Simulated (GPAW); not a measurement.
A calculation with GPAW 26.7.0 of PtS (ASE script, structure typed inline):

File run.py:

```python
from ase import Atoms
from ase.dft.bandgap import bandgap
from ase.io import write
from ase.units import GPa
from gpaw import GPAW, PW

atoms = Atoms(['Pt', 'Pt', 'S', 'S'],
              cell=[[3.49446173, 0.0, 0.0],
                    [0.0, 3.49446173, 0.0],
                    [0.0, 0.0, 6.11629389]],
              scaled_positions=[[0.0, 0.5, 0.0],
                                [0.5, 0.0, 0.5],
                                [0.0, 0.0, 0.25],
                                [0.0, 0.0, 0.75]],
              pbc=True)

calc = GPAW(mode=PW(500),
            xc='PBE',
            kpts={'size': (6, 6, 3), 'gamma': True},
            occupations={'name': 'fermi-dirac', 'width': 0.05},
            nbands=39,
            maxiter=120,
            txt='gpaw.txt')
atoms.calc = calc
energy = atoms.get_potential_energy()
forces = atoms.get_forces()
stress = atoms.get_stress()
calc.write('gs.gpw')
write('result.traj', atoms)
print(f'Energy: {energy:.6f} eV')
print('Forces (eV/A):')
print(forces.round(4))
print('Stress (GPa):', (stress / GPa).round(3))
print('Fermi level:', round(calc.get_fermi_level(), 4), 'eV')
print(f'Gap: {bandgap(calc)[0]:.4f} eV, direct: {bandgap(calc, direct=True)[0]:.4f} eV')
```

Potentials or basis: GPAW PAW data sets (gpaw-data 1.2.1), pw.

Launch:

```console
$ OMP_NUM_THREADS=1 python run.py
```

The cell comes from a database or a generator and needn't be the stable form of this composition.

Write the same calculation in another form: ASE script, structure from a POSCAR.

As run:

Contents of run.py:

```python
from ase.dft.bandgap import bandgap
from ase.io import read, write
from ase.units import GPa
from gpaw import GPAW, PW

atoms = read('POSCAR')

calc = GPAW(mode=PW(500),
            xc='PBE',
            kpts={'size': (6, 6, 3), 'gamma': True},
            occupations={'name': 'fermi-dirac', 'width': 0.05},
            nbands=39,
            maxiter=120,
            txt='gpaw.txt')
atoms.calc = calc
energy = atoms.get_potential_energy()
forces = atoms.get_forces()
stress = atoms.get_stress()
calc.write('gs.gpw')
write('result.traj', atoms)
print(f'Energy: {energy:.6f} eV')
print('Forces (eV/A):')
print(forces.round(4))
print('Stress (GPa):', (stress / GPa).round(3))
print('Fermi level:', round(calc.get_fermi_level(), 4), 'eV')
print(f'Gap: {bandgap(calc)[0]:.4f} eV, direct: {bandgap(calc, direct=True)[0]:.4f} eV')
```

File POSCAR:

```
PtS
1.0
    3.4944617300      0.0000000000      0.0000000000
    0.0000000000      3.4944617300      0.0000000000
    0.0000000000      0.0000000000      6.1162938900
Pt S
2 2
Direct
    0.0000000000      0.5000000000      0.0000000000
    0.5000000000      0.0000000000      0.5000000000
    0.0000000000      0.0000000000      0.2500000000
    0.0000000000      0.0000000000      0.7500000000
```

Potentials or basis: GPAW PAW data sets (gpaw-data 1.2.1), pw.

The run is started by

```sh
$ OMP_NUM_THREADS=1 python run.py
```

Both were run:

|  | ASE script, structure typed inline | ASE script, structure from a POSCAR |
| --- | --- | --- |
| Pressure | 2.9 GPa | 2.9 GPa |
| Band gap on the k mesh | 0.38 eV, direct | 0.38 eV, direct |

Keys that steer only the numerical path or the files written may differ.

Caveat: the cutoff is short for stress and forces, so pressures can be off by a GPa or more; spin-orbit coupling is left out, which moves the levels of the heavy elements; an odd mesh through Γ misses points on the zone boundary, where band edges often lie.

Of two timed runs behind this (PBE single point; inputs of 4 atoms), the shorter took 70 s of wall time and the longer 85 s, on one thread of Intel Xeon at 2.5 GHz (Skylake/Cascade Lake). The hosts were shared, so the times are rough.
